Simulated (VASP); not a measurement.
# AgBr (Fm-3m) in VASP: a series of runs

One crystal, AgBr, is run at these levels: LDA+U, BEEF-vdW; tasks: optical spectrum.

Everything below comes from runs of VASP 6.6.1. Logs are shortened: lines on timing, memory, paths and dates and some standing lists are left out, and cuts for length are marked.

## Step 1: The structure

The structure is cubic, space group Fm-3m (No. 225). Conventional cell: a = 5.740 Å, b = 5.740 Å, c = 5.740 Å, α = 90.00°, β = 90.00°, γ = 90.00°. Ag (site symmetry m-3m) is surrounded by 6 Br at 2.87 Å. Br (site symmetry m-3m) has 6 Ag at 2.87 Å as nearest neighbours.

## Step 2: Optical spectrum, LDA+U, spin-orbit coupling, no magnetisation

Input file INCAR:

```
PREC = Accurate
ENCUT = 520
EDIFF = 1E-7
ISMEAR = -5
SIGMA = 0.05
LREAL = False
LASPH = True
NELM = 60
ALGO = Normal
ISIF = 2
LWAVE = False
LCHARG = False
LNONCOLLINEAR = True
MAGMOM = 0 0 0 0 0 0
LORBIT = 11
LSORBIT = True
GGA_COMPAT = False
LMAXMIX = 4
LDAU = True
LDAUTYPE = 2
LDAUL = 2 -1
LDAUU = 5.3 0
LDAUJ = 1 0
LDAUPRINT = 1
GGA = CA
LOPTICS = True
NBANDS = 82
NEDOS = 2000
CSHIFT = 0.1
```

Input file KPOINTS:

```
Automatic mesh
0
Gamma
  6 6 6
```

Input file POSCAR:

```
AgBr
4.059
    0.000000000000      0.707107661986      0.707107661986
    0.707107661986      0.000000000000      0.707107661986
    0.707107661986      0.707107661986      0.000000000000
Ag Br
1 1
Direct
    0.0000000000      0.0000000000      0.0000000000
    0.5000000000      0.5000000000      0.5000000000
```

Potentials or basis: VASP PAW LDA potentials, release 64 (Ag, Br).

Command:

```bash
$ cat potpaw_LDA.64/Ag/POTCAR potpaw_LDA.64/Br/POTCAR > POTCAR
$ mpirun -np 1 vasp_ncl > vasp.out
```

OUTCAR:

```text
PREC = Accurate
   ENCUT = 520
   EDIFF = 1E-7
   ISMEAR = -5
   LREAL = False
   LASPH = True
   NELM = 60
   ISIF = 2
   LNONCOLLINEAR = True
   LORBIT = 11
   LSORBIT = True
   GGA = CA

 ion  position               nearest neighbor table
   1  0.000  0.000  0.000-   2 2.87   2 2.87   2 2.87   2 2.87   2 2.87   2 2.87
   2  0.500  0.500  0.500-   1 2.87   1 2.87   1 2.87   1 2.87   1 2.87   1 2.87

  LATTYP: Found a face centered cubic cell.
 ALAT       =     5.7403000000

  Lattice vectors:

 A1 = (   0.0000000000,   2.8701500000,   2.8701500000)
 A2 = (   2.8701500000,   0.0000000000,   2.8701500000)
 A3 = (   2.8701500000,   2.8701500000,   0.0000000000)

Analysis of symmetry for initial positions (statically):
=====================================================================
 Subroutine PRICEL returns:
 Original cell was already a primitive cell.

 Routine SETGRP: Setting up the symmetry group for a
 face centered cubic supercell.

 Subroutine GETGRP returns: Found 48 space group operations
 (whereof 48 operations were pure point group operations)
 out of a pool of 48 trial point group operations.

The static configuration has the point symmetry O_h .

Analysis of symmetry for dynamics (positions and initial velocities):
=====================================================================
 Subroutine PRICEL returns:
 Original cell was already a primitive cell.

 Routine SETGRP: Setting up the symmetry group for a
 face centered cubic supercell.

 Subroutine GETGRP returns: Found 48 space group operations
 (whereof 48 operations were pure point group operations)
 out of a pool of 48 trial point group operations.

The dynamic configuration has the point symmetry O_h .

Analysis of structural, dynamic, and magnetic symmetry:
=====================================================================
 Subroutine PRICEL returns:
 Original cell was already a primitive cell.

 Routine SETGRP: Setting up the symmetry group for a
 face centered cubic supercell.

 Subroutine GETGRP returns: Found 48 space group operations
 (whereof 48 operations were pure point group operations)
 out of a pool of 48 trial point group operations.

The overall configuration has the point symmetry O_h .

 Subroutine INISYM returns: Found 48 space group operations
 (whereof 48 operations are pure point group operations),
 and found     1 'primitive' translations

----------------------------------------------------------------------------------------

                                     Primitive cell

  volume of cell :      47.2872

  direct lattice vectors                    reciprocal lattice vectors
     0.000000000  2.870150000  2.870150000    -0.174206923  0.174206923  0.174206923
     2.870150000  0.000000000  2.870150000     0.174206923 -0.174206923  0.174206923
     2.870150000  2.870150000  0.000000000     0.174206923  0.174206923 -0.174206923

  length of vectors
     4.059005056  4.059005056  4.059005056     0.301735242  0.301735242  0.301735242

  position of ions in fractional coordinates (direct lattice)
     0.000000000  0.000000000  0.000000000
     0.500000000  0.500000000  0.500000000

  ion indices of the primitive-cell ions
   primitive index   ion index
[... 744 lines left out ...]
      2.87015      2.87015      2.87015         0.000000     -0.000000     -0.000000
 -----------------------------------------------------------------------------------
    total drift:                                0.000000      0.000000      0.000000

  FREE ENERGIE OF THE ION-ELECTRON SYSTEM (eV)
  ---------------------------------------------------
  free  energy   TOTEN  =        -5.2960698563 eV

  energy  without entropy=       -5.2960698563  energy(sigma->0) =       -5.29606986

 electrical conductivity sigma (Mega S m-1) (frequency dependency in vasprun.xml)
  --------------------------------------------------------------------------------------
       0.000       0.000       0.000
       0.000       0.000       0.000
       0.000       0.000       0.000

  frequency dependent IMAGINARY DIELECTRIC FUNCTION (independent particle, no local field effects) density-density
     E(ev)      X         Y         Z        XY        YZ        ZX
  --------------------------------------------------------------------------------------------------------------
     0.00000     0.00000     0.00000     0.00000     0.00000     0.00000     0.00000
     0.67068     0.02156     0.02156     0.02156    -0.00000    -0.00000     0.00000
     1.34135     0.05000     0.05000     0.05000    -0.00000    -0.00000     0.00000
     2.01203     0.10404     0.10404     0.10404    -0.00000    -0.00000     0.00000
     2.68271     0.46450     0.46450     0.46450    -0.00000    -0.00000     0.00000
     3.35339     1.83541     1.83541     1.83541    -0.00000    -0.00000    -0.00000
[... 92 lines left out ...]
    65.72638     0.00043     0.00043     0.00043    -0.00000    -0.00000     0.00000
    66.39706     0.00041     0.00041     0.00041    -0.00000    -0.00000     0.00000

  frequency dependent      REAL DIELECTRIC FUNCTION (independent particle, no local field effects) density-density
     E(ev)        X           Y           Z          XY          YZ          ZX
  --------------------------------------------------------------------------------------------------------------
     0.00000     5.84965     5.84965     5.84965    -0.00000    -0.00000     0.00000
     0.67068     5.92021     5.92021     5.92021    -0.00000    -0.00000     0.00000
     1.34135     6.15293     6.15293     6.15293    -0.00000    -0.00000     0.00000
     2.01203     6.64022     6.64022     6.64022    -0.00000    -0.00000     0.00000
     2.68271     7.67261     7.67261     7.67261    -0.00000    -0.00000     0.00000
     3.35339     8.70866     8.70866     8.70866    -0.00000    -0.00000     0.00000
[... 92 lines left out ...]
    65.72638     0.88168     0.88168     0.88168     0.00000     0.00000    -0.00000
    66.39706     0.88449     0.88449     0.88449     0.00000     0.00000    -0.00000

  frequency dependent IMAGINARY DIELECTRIC FUNCTION (independent particle, no local field effects) current-current
     E(ev)      X         Y         Z        XY        YZ        ZX
  --------------------------------------------------------------------------------------------------------------
     0.00000    27.62217    27.62217    27.62217     0.00000    -0.00000     0.00000
     0.67068     1.42107     1.42107     1.42107     0.00000    -0.00000     0.00000
     1.34135     0.78008     0.78008     0.78008     0.00000    -0.00000     0.00000
     2.01203     0.63315     0.63315     0.63315     0.00000     0.00000     0.00000
     2.68271     0.94859     0.94859     0.94859     0.00000    -0.00000    -0.00000
     3.35339     2.02957     2.02957     2.02957    -0.00000     0.00000    -0.00000
[... 92 lines left out ...]
    65.72638     0.00007     0.00007     0.00007    -0.00000    -0.00000     0.00000
    66.39706     0.00006     0.00006     0.00006    -0.00000    -0.00000     0.00000

  frequency dependent      REAL DIELECTRIC FUNCTION (independent particle, no local field effects) current-current
     E(ev)        X           Y           Z          XY          YZ          ZX
  --------------------------------------------------------------------------------------------------------------
     0.00000     5.62545     5.62545     5.62545     0.00000    -0.00000     0.00000
     0.67068     5.69137     5.69137     5.69137     0.00000    -0.00000     0.00000
     1.34135     5.90929     5.90929     5.90929     0.00000    -0.00000     0.00000
     2.01203     6.36622     6.36622     6.36622     0.00000    -0.00000     0.00000
     2.68271     7.28228     7.28228     7.28228     0.00000    -0.00000     0.00000
     3.35339     8.17993     8.17993     8.17993     0.00000     0.00000     0.00000
[... 92 lines left out ...]
    65.72638     0.88352     0.88352     0.88352     0.00000     0.00000    -0.00000
    66.39706     0.88629     0.88629     0.88629     0.00000     0.00000    -0.00000

 Spin-Orbit-Coupling matrix elements

 Ion:    1  E_soc:     -0.0404241
 l=   1
     0.0000000    -0.0011206    -0.0011206
    -0.0011206     0.0000000    -0.0011206
    -0.0011206    -0.0011206     0.0000000
 l=   2
     0.0000000    -0.0011236     0.0000000    -0.0011236    -0.0044931
    -0.0011236     0.0000000    -0.0033699    -0.0011236    -0.0011233
     0.0000000    -0.0033699     0.0000000    -0.0033699     0.0000000
    -0.0011236    -0.0011236    -0.0033699     0.0000000    -0.0011233
    -0.0044931    -0.0011233     0.0000000    -0.0011233     0.0000000
 l=   3
     0.0000000     0.0000000     0.0000000     0.0000000     0.0000000     0.0000000     0.0000000
     0.0000000     0.0000000     0.0000000     0.0000000     0.0000000     0.0000000     0.0000000
     0.0000000     0.0000000     0.0000000     0.0000000     0.0000000     0.0000000     0.0000000
     0.0000000     0.0000000     0.0000000     0.0000000     0.0000000     0.0000000     0.0000000
     0.0000000     0.0000000     0.0000000     0.0000000     0.0000000     0.0000000     0.0000000
     0.0000000     0.0000000     0.0000000     0.0000000     0.0000000     0.0000000     0.0000000
     0.0000000     0.0000000     0.0000000     0.0000000     0.0000000     0.0000000     0.0000000

 Ion:    2  E_soc:     -0.0606445
 l=   1
     0.0000000    -0.0100973    -0.0100973
    -0.0100973     0.0000000    -0.0100973
    -0.0100973    -0.0100973     0.0000000
 l=   2
     0.0000000     0.0000001     0.0000000     0.0000001    -0.0000102
     0.0000001     0.0000000    -0.0000077     0.0000001    -0.0000026
     0.0000000    -0.0000077     0.0000000    -0.0000077     0.0000000
     0.0000001     0.0000001    -0.0000077     0.0000000    -0.0000026
    -0.0000102    -0.0000026     0.0000000    -0.0000026     0.0000000
 l=   3
     0.0000000     0.0000000     0.0000000     0.0000000     0.0000000     0.0000000     0.0000000
     0.0000000     0.0000000     0.0000000     0.0000000     0.0000000     0.0000000     0.0000000
     0.0000000     0.0000000     0.0000000     0.0000000     0.0000000     0.0000000     0.0000000
     0.0000000     0.0000000     0.0000000     0.0000000     0.0000000     0.0000000     0.0000000
     0.0000000     0.0000000     0.0000000     0.0000000     0.0000000     0.0000000     0.0000000
     0.0000000     0.0000000     0.0000000     0.0000000     0.0000000     0.0000000     0.0000000
     0.0000000     0.0000000     0.0000000     0.0000000     0.0000000     0.0000000     0.0000000

 total charge

# of ion       s       p       d       tot
------------------------------------------
    1        0.224   0.154   9.505   9.883
    2        1.615   3.180   0.022   4.817
--------------------------------------------------
tot          1.839   3.334   9.526  14.700

 magnetization (x)

# of ion       s       p       d       tot
------------------------------------------
    1        0.000   0.000   0.000   0.000
    2       -0.000   0.000   0.000  -0.000
--------------------------------------------------
tot         -0.000   0.000   0.000  -0.000

 magnetization (y)

# of ion       s       p       d       tot
------------------------------------------
    1        0.000  -0.000   0.000  -0.000
    2        0.000  -0.000   0.000  -0.000
--------------------------------------------------
tot          0.000  -0.000   0.000  -0.000

 magnetization (z)

# of ion       s       p       d       tot
------------------------------------------
    1        0.000   0.000   0.000   0.000
    2       -0.000   0.000   0.000   0.000
--------------------------------------------------
tot         -0.000   0.000   0.000   0.000
```

It took 1.9 min on 1 thread of Intel Xeon 6975P-C (Granite Rapids), shared host; peak memory 0.31 GiB.

Results:

```
Free energy                                           : -5.2961 eV
Pressure                                              : -4.4 GPa
Valence electrons inside the program's atomic spheres : Ag 9.88; Br 4.82
```

Dielectric function (mean over the directions given):
```tsv
energy (eV)	real part	imaginary part
0.27	5.86	0.01
1.27	6.12	0.05
2.28	6.97	0.16
3.35	8.71	1.84
4.36	10.99	5.65
5.43	-2.68	7.83
6.44	1.14	3.73
7.51	1.68	4.03
8.52	1.39	5.17
9.59	-1.00	4.22
10.60	-0.57	2.81
11.67	-0.99	2.56
12.68	-0.79	1.71
13.75	-0.26	0.97
14.75	0.08	0.93
15.83	0.43	0.91
16.83	0.28	0.93
17.91	0.34	1.05
18.91	0.28	0.72
19.99	0.29	0.85
```

Caveat: spectra need much finer meshes, so this one isn't converged; independent-particle spectra lack excitons.

(Continued in part 2 of 2.)
